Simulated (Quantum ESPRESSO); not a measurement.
# FeP2 (Pnnm) in Quantum ESPRESSO: reference runs

How does FeP2 come out in PBE? The cell is run as given.

Program: Quantum ESPRESSO 7.5. These are calculated values, not measurements. Logs are shortened: lines on timing, memory, paths and dates and some standing lists are left out, and cuts for length are marked.

### Step 1. The structure

Symmetry: Pnnm, No. 58, orthorhombic system. Conventional cell: a = 4.918 Å, b = 5.627 Å, c = 2.715 Å, α = 90.00°, β = 90.00°, γ = 90.00°. Around Fe (site symmetry 2/m) lie 6 P at 2.24 Å. Around P (site symmetry m) lie 1 P at 2.23 Å and 3 Fe at 2.24 Å.

The cell comes from a database or a generator and needn't be the stable form of this composition.

### Step 2. Single point, PBE, collinear spin, ferromagnetic start

Input file pw.in:

```
&CONTROL
  calculation = 'scf'
  prefix = 'pwscf'
  outdir = './tmp'
  pseudo_dir = './pseudo'
  tprnfor = .true.
  tstress = .true.
  disk_io = 'low'
/
&SYSTEM
  ibrav = 0
  celldm(1) = 8
  nat = 6
  ntyp = 2
  ecutwfc = 64
  ecutrho = 782
  nbnd = 39
  occupations = 'smearing'
  smearing = 'fd'
  degauss = 0.00367493
  nspin = 2
  starting_magnetization(1) = 0.1875
  starting_magnetization(2) = 0
/
&ELECTRONS
  conv_thr = 1.2d-09
  electron_maxstep = 120
  mixing_beta = 0.3
/
ATOMIC_SPECIES
Fe    55.8450 Fe.pbe-spn-kjpaw_psl.0.2.1.UPF
P     30.9738 P.pbe-n-rrkjus_psl.1.0.0.UPF
CELL_PARAMETERS alat
  1.1617619836669   0.0000000000000   0.0000000000000
  0.0000000000000   1.3291932537112   0.0000000000000
  0.0000000000000   0.0000000000000   0.6414120884397
ATOMIC_POSITIONS crystal
Fe     0.0000000000    0.0000000000    0.0000000000
Fe     0.5000000000    0.5000000000    0.5000000000
P      0.8290004600    0.6305996500    0.0000000000
P      0.1709995400    0.3694003500    0.0000000000
P      0.6709995400    0.1305996500    0.5000000000
P      0.3290004600    0.8694003500    0.5000000000
K_POINTS automatic
6 5 10 0 0 0
```

Input file pp_density.in:

```
&INPUTPP
  prefix = 'pwscf'
  outdir = './tmp'
  filplot = 'density.dat'
  plot_num = 0
/
&PLOT
  nfile = 1
  filepp(1) = 'density.dat'
  iflag = 3
  output_format = 6
  fileout = 'density.cube'
/
```

Input file pp_potential.in:

```
&INPUTPP
  prefix = 'pwscf'
  outdir = './tmp'
  filplot = 'potential.dat'
  plot_num = 11
/
&PLOT
  nfile = 1
  filepp(1) = 'potential.dat'
  iflag = 3
  output_format = 6
  fileout = 'potential.cube'
/
```

Input file pp_spin.in:

```
&INPUTPP
  prefix = 'pwscf'
  outdir = './tmp'
  filplot = 'spin.dat'
  plot_num = 6
/
&PLOT
  nfile = 1
  filepp(1) = 'spin.dat'
  iflag = 3
  output_format = 6
  fileout = 'spin.cube'
/
```

Potentials or basis: SSSP 1.3 efficiency PBE.

Command:

```
OMP_NUM_THREADS=1 mpirun -n 2 pw.x -nk 2 -in pw.in > pw.out
OMP_NUM_THREADS=1 mpirun -n 1 pp.x -in pp_density.in > pp_density.out
OMP_NUM_THREADS=1 mpirun -n 1 pp.x -in pp_potential.in > pp_potential.out
OMP_NUM_THREADS=1 mpirun -n 1 pp.x -in pp_spin.in > pp_spin.out
```

pw.out:

```text
This program is part of the open-source Quantum ESPRESSO suite
     for quantum simulation of materials; please cite
         "P. Giannozzi et al., J. Phys.:Condens. Matter 21 395502 (2009);
         "P. Giannozzi et al., J. Phys.:Condens. Matter 29 465901 (2017);
         "P. Giannozzi et al., J. Chem. Phys. 152 154105 (2020);
     in publications or presentations arising from this work. More details at

     file Fe.pbe-spn-kjpaw_psl.0.2.1.UPF: wavefunction(s)  3D renormalized
     Message from routine setup:
     using ibrav=0 with symmetry is DISCOURAGED, use correct ibrav instead

     K-points division:     npool     =       2
     Subspace diagonalization in iterative solution of the eigenvalue problem:
     a serial algorithm will be used

     G-vector sticks info
     --------------------
     sticks:   dense  smooth     PW     G-vecs:    dense   smooth      PW
     Sum        6153    2005    597               187189    35047    5703

     Using Slab Decomposition

     bravais-lattice index     =            0
     lattice parameter (alat)  =       8.0000  a.u.
     unit-cell volume          =     507.1219 (a.u.)^3
     number of atoms/cell      =            6
     number of atomic types    =            2
     number of electrons       =        52.00
     number of Kohn-Sham states=           39
     kinetic-energy cutoff     =      64.0000  Ry
     charge density cutoff     =     782.0000  Ry
     scf convergence threshold =      1.2E-09
     mixing beta               =       0.3000
     number of iterations used =            8  plain     mixing
     Exchange-correlation= PBE
                           (   1   4   3   4   0   0   0)

     celldm(1)=   8.000000  celldm(2)=   0.000000  celldm(3)=   0.000000
     celldm(4)=   0.000000  celldm(5)=   0.000000  celldm(6)=   0.000000

     crystal axes: (cart. coord. in units of alat)
               a(1) = (   1.161762   0.000000   0.000000 )
               a(2) = (   0.000000   1.329193   0.000000 )
               a(3) = (   0.000000   0.000000   0.641412 )

     reciprocal axes: (cart. coord. in units 2 pi/alat)
               b(1) = (  0.860762  0.000000  0.000000 )
               b(2) = (  0.000000  0.752336  0.000000 )
               b(3) = (  0.000000  0.000000  1.559060 )

     PseudoPot. # 1 for Fe read from file:
     Fe.pbe-spn-kjpaw_psl.0.2.1.UPF
     Pseudo is Projector augmented-wave + core cor, Zval = 16.0
     Generated using "atomic" code by A. Dal Corso  v.5.0.99 svn rev. 10869
     Shape of augmentation charge: PSQ
     Using radial grid of 1191 points,  6 beta functions with:
                l(1) =   0
                l(2) =   0
                l(3) =   1
                l(4) =   1
                l(5) =   2
                l(6) =   2
     Q(r) pseudized with 0 coefficients

     PseudoPot. # 2 for P  read from file:
     P.pbe-n-rrkjus_psl.1.0.0.UPF
     Pseudo is Ultrasoft + core correction, Zval =  5.0
     Generated using "atomic" code by A. Dal Corso  v.5.1
     Using radial grid of 1147 points,  6 beta functions with:
                l(1) =   0
                l(2) =   0
                l(3) =   1
                l(4) =   1
                l(5) =   2
                l(6) =   2
     Q(r) pseudized with 0 coefficients

     atomic species   valence    mass     pseudopotential
     Fe               16.00    55.84500     Fe( 1.00)
     P                 5.00    30.97380     P ( 1.00)

     Starting magnetic structure
     atomic species   magnetization
     Fe              0.188
     P               0.000

      8 Sym. Ops., with inversion, found ( 4 have fractional translation)

   Cartesian axes

     site n.     atom                  positions (alat units)
         1        Fe     tau(   1) = (   0.0000000   0.0000000   0.0000000  )
         2        Fe     tau(   2) = (   0.5808810   0.6645966   0.3207060  )
         3        P      tau(   3) = (   0.9631012   0.8381888   0.0000000  )
         4        P      tau(   4) = (   0.1986608   0.4910045   0.0000000  )
         5        P      tau(   5) = (   0.7795418   0.1735922   0.3207060  )
         6        P      tau(   6) = (   0.3822202   1.1556011   0.3207060  )

     number of k points=    72  Fermi-Dirac smearing, width (Ry)=  0.0037
                       cart. coord. in units 2pi/alat
        k(    1) = (   0.0000000   0.0000000   0.0000000), wk =   0.0033333
        k(    2) = (   0.0000000   0.0000000   0.1559060), wk =   0.0066667
        k(    3) = (   0.0000000   0.0000000   0.3118120), wk =   0.0066667
        k(    4) = (   0.0000000   0.0000000   0.4677180), wk =   0.0066667
        k(    5) = (   0.0000000   0.0000000   0.6236240), wk =   0.0066667
        k(    6) = (   0.0000000   0.0000000  -0.7795301), wk =   0.0033333
[... 64 lines left out ...]
        k(   71) = (  -0.4303808   0.3009344   0.6236240), wk =   0.0133333
        k(   72) = (  -0.4303808   0.3009344  -0.7795301), wk =   0.0066667

     Dense  grid:   187189 G-vectors     FFT dimensions: (  90,  96,  48)

     Smooth grid:    35047 G-vectors     FFT dimensions: (  48,  60,  30)

     Check: negative core charge=   -0.000008
     Generating pointlists ...
     new r_m :   0.2179 (alat units)  1.7433 (a.u.) for type    1
     new r_m :   0.2177 (alat units)  1.7412 (a.u.) for type    2

     Initial potential from superposition of free atoms

     starting charge      51.9985, renormalised to      52.0000
     Starting wfcs are   42 randomized atomic wfcs
     Checking if some PAW data can be deallocated...

     Self-consistent Calculation

     iteration #  1     ecut=    64.00 Ry     beta= 0.30
     Davidson diagonalization with overlap
     ethr =  1.00E-02,  avg # of iterations =  5.9

     total energy              =    -714.60982002 Ry
     estimated scf accuracy    <       0.91721630 Ry

     total magnetization       =     1.69 Bohr mag/cell
     absolute magnetization    =     3.05 Bohr mag/cell

     iteration #  2     ecut=    64.00 Ry     beta= 0.30
     Davidson diagonalization with overlap
     ethr =  1.76E-03,  avg # of iterations =  2.1

     total energy              =    -714.68953490 Ry
     estimated scf accuracy    <       1.89622580 Ry

     total magnetization       =     1.73 Bohr mag/cell
     absolute magnetization    =     3.14 Bohr mag/cell

     iteration #  3     ecut=    64.00 Ry     beta= 0.30
     Davidson diagonalization with overlap
     ethr =  1.76E-03,  avg # of iterations =  1.5

     total energy              =    -714.89507231 Ry
     estimated scf accuracy    <       0.12662592 Ry

     total magnetization       =     1.58 Bohr mag/cell
     absolute magnetization    =     3.00 Bohr mag/cell

     iteration #  4     ecut=    64.00 Ry     beta= 0.30
     Davidson diagonalization with overlap
     ethr =  2.44E-04,  avg # of iterations =  4.8

     total energy              =    -714.92540359 Ry
     estimated scf accuracy    <       0.04548936 Ry

     total magnetization       =     0.73 Bohr mag/cell
     absolute magnetization    =     1.95 Bohr mag/cell

     iteration #  5     ecut=    64.00 Ry     beta= 0.30
     Davidson diagonalization with overlap
     ethr =  8.75E-05,  avg # of iterations =  2.9

     total energy              =    -714.92816814 Ry
     estimated scf accuracy    <       0.04451043 Ry

     total magnetization       =     0.70 Bohr mag/cell
     absolute magnetization    =     1.91 Bohr mag/cell

     iteration #  6     ecut=    64.00 Ry     beta= 0.30
     Davidson diagonalization with overlap
     ethr =  8.56E-05,  avg # of iterations =  1.1

     total energy              =    -714.93544622 Ry
     estimated scf accuracy    <       0.03364858 Ry

     total magnetization       =     0.56 Bohr mag/cell
     absolute magnetization    =     1.70 Bohr mag/cell

     iteration #  7     ecut=    64.00 Ry     beta= 0.30
     Davidson diagonalization with overlap
     ethr =  6.47E-05,  avg # of iterations =  2.0

     total energy              =    -714.95172185 Ry
     estimated scf accuracy    <       0.00982962 Ry

     total magnetization       =     0.03 Bohr mag/cell
     absolute magnetization    =     0.65 Bohr mag/cell

     iteration #  8     ecut=    64.00 Ry     beta= 0.30
     Davidson diagonalization with overlap
     ethr =  1.89E-05,  avg # of iterations =  3.6

     total energy              =    -714.95404432 Ry
     estimated scf accuracy    <       0.00306299 Ry

     total magnetization       =     0.01 Bohr mag/cell
     absolute magnetization    =     0.44 Bohr mag/cell

     iteration #  9     ecut=    64.00 Ry     beta= 0.30
     Davidson diagonalization with overlap
     ethr =  5.89E-06,  avg # of iterations =  4.4

     total energy              =    -714.95538068 Ry
     estimated scf accuracy    <       0.00059030 Ry

     total magnetization       =     0.00 Bohr mag/cell
     absolute magnetization    =     0.18 Bohr mag/cell

     iteration # 10     ecut=    64.00 Ry     beta= 0.30
     Davidson diagonalization with overlap
     ethr =  1.14E-06,  avg # of iterations =  4.4

     total energy              =    -714.95564941 Ry
     estimated scf accuracy    <       0.00016173 Ry

     total magnetization       =     0.00 Bohr mag/cell
     absolute magnetization    =     0.11 Bohr mag/cell

     iteration # 11     ecut=    64.00 Ry     beta= 0.30
     Davidson diagonalization with overlap
     ethr =  3.11E-07,  avg # of iterations =  2.6

     total energy              =    -714.95581090 Ry
     estimated scf accuracy    <       0.00001300 Ry

     total magnetization       =     0.00 Bohr mag/cell
     absolute magnetization    =     0.02 Bohr mag/cell

     iteration # 12     ecut=    64.00 Ry     beta= 0.30
     Davidson diagonalization with overlap
     ethr =  2.50E-08,  avg # of iterations =  4.8

     total energy              =    -714.95584324 Ry
     estimated scf accuracy    <       0.00000214 Ry

     total magnetization       =     0.00 Bohr mag/cell
     absolute magnetization    =     0.01 Bohr mag/cell

     iteration # 13     ecut=    64.00 Ry     beta= 0.30
     Davidson diagonalization with overlap
     ethr =  4.11E-09,  avg # of iterations =  2.9

     total energy              =    -714.95585181 Ry
     estimated scf accuracy    <       0.00000194 Ry

     total magnetization       =     0.00 Bohr mag/cell
     absolute magnetization    =     0.01 Bohr mag/cell

     iteration # 14     ecut=    64.00 Ry     beta= 0.30
     Davidson diagonalization with overlap
     ethr =  3.73E-09,  avg # of iterations =  2.3

     total energy              =    -714.95586091 Ry
     estimated scf accuracy    <       0.00000114 Ry

     total magnetization       =    -0.00 Bohr mag/cell
     absolute magnetization    =     0.00 Bohr mag/cell

     iteration # 15     ecut=    64.00 Ry     beta= 0.30
     Davidson diagonalization with overlap
     ethr =  2.20E-09,  avg # of iterations =  2.0

     total energy              =    -714.95586393 Ry
     estimated scf accuracy    <       0.00000003 Ry

     total magnetization       =     0.00 Bohr mag/cell
     absolute magnetization    =     0.00 Bohr mag/cell

     iteration # 16     ecut=    64.00 Ry     beta= 0.30
     Davidson diagonalization with overlap
     ethr =  6.51E-11,  avg # of iterations =  5.1

     total energy              =    -714.95586530 Ry
     estimated scf accuracy    <          7.8E-09 Ry

     total magnetization       =     0.00 Bohr mag/cell
     absolute magnetization    =     0.00 Bohr mag/cell

     iteration # 17     ecut=    64.00 Ry     beta= 0.30
     Davidson diagonalization with overlap
     ethr =  1.50E-11,  avg # of iterations =  2.3

     total energy              =    -714.95586598 Ry
     estimated scf accuracy    <          1.9E-09 Ry

     total magnetization       =     0.00 Bohr mag/cell
     absolute magnetization    =     0.00 Bohr mag/cell

     iteration # 18     ecut=    64.00 Ry     beta= 0.30
     Davidson diagonalization with overlap
     ethr =  3.73E-12,  avg # of iterations =  3.2

     Magnetic moment per site  (integrated on atomic sphere of radius R)
     atom   1 (R=0.218)  charge= 14.0595  magn= -0.0000
     atom   2 (R=0.218)  charge= 14.0595  magn= -0.0000
     atom   3 (R=0.218)  charge=  2.5433  magn=  0.0000
     atom   4 (R=0.218)  charge=  2.5433  magn=  0.0000
     atom   5 (R=0.218)  charge=  2.5433  magn=  0.0000
     atom   6 (R=0.218)  charge=  2.5433  magn=  0.0000

     End of self-consistent calculation

     Number of k-points >= 100: set verbosity='high' to print the bands.

     the Fermi energy is    13.6646 ev

!    total energy              =    -714.95586663 Ry
     estimated scf accuracy    <          5.0E-10 Ry
     smearing contrib. (-TS)   =      -0.00004302 Ry
     internal energy E=F+TS    =    -714.95582361 Ry

     The total energy is F=E-TS. E is the sum of the following terms:
     one-electron contribution =    -336.71117093 Ry
     hartree contribution      =     198.68827703 Ry
     xc contribution           =     -87.56024397 Ry
     ewald contribution        =    -337.05985760 Ry
     one-center paw contrib.   =    -152.31282813 Ry

     total magnetization       =    -0.00 Bohr mag/cell
     absolute magnetization    =     0.00 Bohr mag/cell

     convergence has been achieved in  18 iterations

     Forces acting on atoms (cartesian axes, Ry/au):

     atom    1 type  1   force =     0.00000000    0.00000000   -0.00000000
     atom    2 type  1   force =     0.00000000    0.00000000    0.00000000
     atom    3 type  2   force =     0.00239420    0.00850849   -0.00000000
     atom    4 type  2   force =    -0.00239420   -0.00850849    0.00000000
     atom    5 type  2   force =    -0.00239420    0.00850849   -0.00000000
     atom    6 type  2   force =     0.00239420   -0.00850849   -0.00000000

     Total force =     0.017678     Total SCF correction =     0.000012

     Computing stress (Cartesian axis) and pressure

          total   stress  (Ry/bohr**3)                   (kbar)     P=       27.52
   0.00030688   0.00000000   0.00000000           45.14        0.00        0.00
   0.00000000   0.00012292   0.00000000            0.00       18.08        0.00
   0.00000000   0.00000000   0.00013134            0.00        0.00       19.32

=------------------------------------------------------------------------------=
   JOB DONE.
=------------------------------------------------------------------------------=
```

Run time: 2.9 min. Hardware: 2 MPI ranks of AMD EPYC 9R45 (Zen 5), shared host; peak memory 1.3 GiB.

Results:

```yaml
Free_energy: -9727.4701 eV
Pressure: 2.8 GPa
Largest_force: 0.227 eV/Å
Band_gap_on_the_k_mesh: 0.43 eV, indirect (least direct gap 0.72 eV)
Net_moment: 0.00 μB per cell
Absolute_moment: 0.00 μB per cell
Valence_electrons_inside_the_program's_atomic_spheres: Fe 14.06; P 2.54
```

Forces in eV/Å, atoms in the order of the input:
```
Fe   0.000  0.000  0.000
Fe   0.000  0.000  0.000
P    0.062  0.219  0.000
P   -0.062 -0.219  0.000
P   -0.062  0.219  0.000
P    0.062 -0.219  0.000
```

Caveat: the starting moments collapsed, and a magnetic state may lie lower; an odd mesh through Γ misses points on the zone boundary, where band edges often lie. PBE gaps usually lie below the measured ones, often by a third to a half.
